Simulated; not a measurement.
Two runs on LiPb

The cell is COD entry 1522614, as deposited and not checked against the literature; nothing was relaxed. It is an old determination, and later ones may differ. The listed cell was then made from it by scaling, straining or moving an atom.

First run: DFT, PBE, PAW with the program's default frozen-core files, scalar-relativistic.

Command: `dft run input.yaml --threads 1 --pin off --max-ram 2048MiB --backend cpu --events-out ev --progress --plain --runs-dir out` The run took 5.9 s on 1 thread of Arm Neoverse V2, on a shared host, peak memory 0.41 GiB.

```yaml
crystal:
  lattice:
    - [3.522, 0.0, 0.0]
    - [0.0, 3.522, 0.0]
    - [0.0, 0.0, 3.522]
  atoms:
    - { symbol: Li, position: [0.5131141397, 0.5131141397, 0.5131141397] }
    - { symbol: Pb, position: [0.0, 0.0, 0.0] }
kpoints:
  mp_grid: { grid: [10, 10, 10] }
scf:
  occupations: { method: fermi_dirac, width: 0.03 }
hamiltonian:
  xc: pbe
  pseudopotentials: { kind: paw }
output:
  forces: true
  stress: true
  eigenvalues: true
  efg: { contact_densities: true }
```

Result: converged; pressure 1.40 GPa; largest force 0.127 eV/Å; 6 SCF iterations.

No spin–orbit coupling, which matters for the heavy atoms here.

The input is then changed:

```diff
@@ -11,4 +11,6 @@
 scf:
   occupations: { method: fermi_dirac, width: 0.03 }
+  convergence: { dr2_threshold: 0.0001 }
+  initial_density: { chi_scale: 0.0 }
 hamiltonian:
   xc: pbe
@@ -19,3 +21,5 @@
   eigenvalues: true
   efg: { contact_densities: true }
+basis:
+  ecutwfc: "18.4 Ry"
```

Question: Predict the outcome of the changed run.

Answer: It converged; energy at zero smearing +336.7 meV/atom from the first run; pressure 1.06 GPa; largest force 0.129 eV/Å; 5 SCF iterations.

The results part of its log:

```
SCF 1 converged in 5 iterations: F = -12110.973720 eV  dr2 = 1.37e-5
  greatest PAW one-centre occupation: 0.998 electrons in one spin orbital (limit 2), on the Li atom at site 0 (counted from 0), in its partial waves of l = 0
SCF converged after 5 iterations
Free energy (F): -12110.973720 eV
Harris-Foulkes:  -12110.973731 eV  (|F-HF|=1.11e-5)
Internal energy: -12110.971935 eV  (E = F + TS)
E sigma→0 (E₀):  -12110.972827 eV
Entropy (-TS):   -0.001785 eV (-0.893 meV/atom)
Fermi energy:    8.392548 eV
--- Per-component energies (eV) ---
  E_band       = -141.955818
  E_kinetic    = 317.739181
  E_local      = -1234.150318  (includes V_loc(G=0)·N_el)
  E_nonlocal   = 310.242569
  E_hartree    = 479.316119
  E_xc         = -232.688618
  E_vxc        = -147.942266  (∫ρ·V_xc dr)
  E_paw        = -10424.885987  (= ΣΔE_a)
  E_vpaw       = -346.481124  (= ΣTr[D̂ρ^β])
  E_aug_tail   = 0.000470  (compensation charges beyond the density's cutoff)
  E_ewald      = -1326.545349
  E_smearing   = -0.001785  (= −TS)
  E_closure    = 0.000000  (closes the sum)
  Σ components = -12110.973720   (vs F -12110.973720, Δ=0.00e0)
--- Forces (eV/Å), atoms counted from 1 ---
  atom   1  Li    -0.07450054    -0.07450054    -0.07450054
  atom   2  Pb     0.07340774     0.07340774     0.07340774
  max |Σ_I F_I| component: 1.09e-3 eV/Å
--- Stress (GPa, compression-positive) ---
        1.056199       0.049738       0.049738
        0.049738       1.056199       0.049738
        0.049738       0.049738       1.056199
  P = ⅓ Tr σ = 1.0562 GPa (10.562 kbar)
--- PAW observables at the nuclei: V_zz in 10²¹ V/m², potentials from the cell's mean, atoms counted from 1 ---
  atom   1  Li V_zz =    +0.000186   η = 0.0000   by run symmetry: allowed
            electrostatic potential = -171.426012 V   contact ρ = 94.489259 e/Å³
  atom   2  Pb V_zz =    -0.083836   η = 0.0000   by run symmetry: allowed
            electrostatic potential = -17477.022121 V   contact ρ = 16532322.149547 e/Å³
--- Band table (eV; the first three rows and the last of 116) ---
  k-point 0: bands = ["-38.3290", "-8.6713", "-8.6713", "-8.4068", "-8.4058", "-8.4058", "-2.1691", "10.7445", "10.7481", "10.7481", "13.9397", "14.8886", "14.8886"]
  k-point 1: bands = ["-38.3320", "-8.6856", "-8.6594", "-8.4317", "-8.4311", "-8.4107", "-2.0682", "9.6332", "10.8811", "10.8831", "14.1312", "14.9667", "15.9902"]
  k-point 2: bands = ["-38.3330", "-8.6855", "-8.6158", "-8.4492", "-8.4485", "-8.4269", "-1.7748", "7.8196", "11.2861", "11.2886", "14.2165", "15.2209", "18.2057"]
  k-point 115: bands = ["-38.3154", "-8.5612", "-8.5606", "-8.5606", "-8.2284", "-8.2284", "2.6939", "7.8664", "7.8751", "7.8751", "10.9195", "10.9195", "10.9366"]
```
